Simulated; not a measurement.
## GdS (Fm-3m): spin–orbit coupling in one pass over the collinear state, moments along [001]

All numbers below come from DFT, PBE, all-electron LAPW, Dirac equation with spin-orbit coupling.

Command: `dft run input.yaml --threads 3 --pin off --max-ram 6144MiB --backend cpu --events-out ev --progress --plain --runs-dir out`

The folder start holds the state saved by an earlier run of the same cell (collinear, scalar-relativistic); this run solves the spinor bands once in its potential and doesn't iterate.

```yaml
crystal:
  lattice:
    - [0.0, 2.7955983963, 2.7955983963]
    - [2.7955983963, 0.0, 2.7955983963]
    - [2.7955983963, 2.7955983963, 0.0]
  atoms:
    - { symbol: Gd, position: [0.0, 0.0, 0.0], spin: 6.8, spin_axis: [0.0, 0.0, 1.0] }
    - { symbol: S, position: [0.5, 0.5, 0.5] }
magnetization:
  noncollinear: true
  spin_orbit: true
kpoints:
  mp_grid: { grid: [9, 9, 9] }
scf:
  occupations: { method: fermi_dirac, width: 0.05 }
hamiltonian:
  xc: pbe
  pseudopotentials: { kind: all_electron, lapw: { basis_error: 0.00025 } }
output:
  eigenvalues: false
  hubbard: { sites: [{ species: Gd, l: f }] }
checkpoint:
  read: start
  post_process_only: true
```

Output:

```
Warning: checkpoint.read: spin treatment differs: saved collinear, current noncollinear; the saved charge density seeds this run and the saved magnetisation is carried along the axis that this deck's starting moments share; the saved density holds an absolute magnetisation of 7.3e0 μB; saved orbitals and DFT+U occupations are not carried
Warning: checkpoint.read: magnetization.spin_orbit differs: this deck has the coupling, and the saved state was converged under scalar relativity for Gd, S (and on the j-weighted average for any other species). The pass solves this deck's Hamiltonian once at the saved density, which is not self-consistent under the coupling. Its levels lack that density's response to the spin–orbit term and to the …
settings of this run that can trade accuracy for cost: output.eigenvalues: false. Do not mix this run's numbers with those of runs without the same settings; the input reference describes each key
Gd: projections on atomic orbitals take those of the free atom 1s2 2s2 2p6 3s2 3p6 3d10 4s2 4p6 4d10 4f7 5s2 5p6 5d1 6s2, of charge +0.00 (hamiltonian.pseudopotentials.projection_atoms)
S: projections on atomic orbitals take those of the free atom 1s2 2s2 2p6 3s2 3p4, of charge +0.00 (hamiltonian.pseudopotentials.projection_atoms)
LAPW: plane waves up to 7.969 Å⁻¹, error target 2.5e-4 eV per atom; Dirac's equation on spinors; S in spheres of 1.200 Å, 14 of its electrons in bands; Gd in spheres of 1.595 Å, 34 of its electrons in bands (how accurate: hamiltonian.pseudopotentials.lapw.basis_error, Limitations)
band count auto-derived: 62 (N_el = 48.0; filled up to band 48; 58 by the electrons, moments and atoms)
Engine: dft
Pseudopotentials: kind: all_electron
Pseudopotential: Gd, LAPW, valence charge 34, lapw/all_electron/dirac/gaussian/Gd, Dirac's equation, gaussian nucleus
Pseudopotential: S, LAPW, valence charge 14, lapw/all_electron/dirac/gaussian/S, Dirac's equation, gaussian nucleus
Functional definition: PBE
  parameter kappa = 0.804
  parameter beta = 0.06672455060314922
  exchange = pbe_x(kappa = kappa, mu = beta*pi^2/3)
  correlation = pbe_c(beta = beta)
Crystal: 2 atoms, lattice volume = 43.697 Å³
Basis set: ecut = 241.96318623661537 eV, 339 PW (Γ), exchange–correlation at level 2
Bands: 62, of which v1, the nominal top of the filled ones, is band 48 counted from 1 (47 counted from 0)
Symmetry: 8 space group operations + 8 with time reversal
Magnetic group: BNS 139.537 (UNI 1197), of the structure as read, at distance tolerance 3.5e-5 Å
[...]
Functional: x = pbe(κ = 0.804, μ = 0.2195149727645171), c = pbe(β = 0.06672455060314922)
NSCF: frozen V_eff on 75 k-points
the basis was enlarged: its passes take 57.4 MiB over the memory plan, 3 of 3 planned eigensolver slots
SCF 1: post-processed at a frozen density that is not taken as self-consistent under this run
WARN: this state was not checked for a lower one beside it: the run's test of it (scf.lower_state_search) could not run behind this SCF: none is made under non-collinear spin (noncollinear)
post-processed at a frozen density that is not taken as self-consistent under this run (a non-self-consistent diagonalisation pass)
Frozen density: not held to its close: it was read across a difference from the run that saved it, as the warnings at the start of the run say
Magnetization: |M| = 6.7610 μB,  M = (+0.0000, +0.0000, +6.7610) μB
Absolute magnetization: 6.8251 μB (∫|m|)
  site 0: m = (+0.0000, +0.0000, +6.7724) μB, |m| = 6.7724 μB  (R = 1.60 Å)
  site 1: m = (+0.0000, +0.0000, -0.0269) μB, |m| = 0.0269 μB  (R = 1.20 Å)
Free energy (F): not given: this pass's two estimates of its total disagree by 1.431e-1 eV and its dr2_mag is 5.506e-4 eV, 1.436e-1 eV together, over the energy gate of 1.000e-4 eV (scf.convergence.dr2_threshold). Run an SCF of this deck for it, without checkpoint.post_process_only or, of a chain, under workflow.steps: [scf]
Harris-Foulkes:  -317805.312323 eV
Entropy (-TS):   -0.015754 eV (-7.877 meV/atom)
Fermi energy:    15.496816 eV
--- Occupation matrices: 1 shell (Löwdin-built; ε = 2.00e-2, provisional) ---
  Gd0 f_4F: site group Oh (m-3m)
  Gd0 f_4F spinor Tr n = 7.2403  λ = 0.014 0.014 0.016 0.032 0.035 0.062 0.079 0.997 0.997 0.998 0.999 0.999 0.999 0.999  [5× z3 0.20 (T2u 0.54) G3/2u(0.59) | 2× xyz 0.43 (A2u 0.43) E5/2u(0.51) | 7× x(x2-3y2) 0.14 (T2u 0.43) G3/2u(0.58)]
  Tr n, λ and their labels are of the run-group-symmetrised matrices; stabiliser: 16 of 96 elements of G0×{1,Θ} (closed), max defect 3.7e-15 at τ = 4.2e-3
settings of this run that can trade accuracy for cost: output.eigenvalues: false. Do not mix this run's numbers with those of runs without the same settings; the input reference describes each key
```

Site moments (μB): Gd1 (0.00, 0.00, 6.77); S2 (0.00, 0.00, -0.03). Cell moment 6.76 μB.

Without U a semilocal functional puts the f levels too near the Fermi level, which can change moments and the order of magnetic states; site and cell moments are spin moments. In at least one run the program's final test of stability wasn't made or came to no verdict. With open f shells a run can end in a state that isn't the lowest. The magnetic state is the one that this cell and start allow. It needn't be the compound's measured order, which may need a larger cell or be absent.

It took 23 s on 3 threads of Arm Neoverse V2 (shared host), peak memory 0.96 GiB.
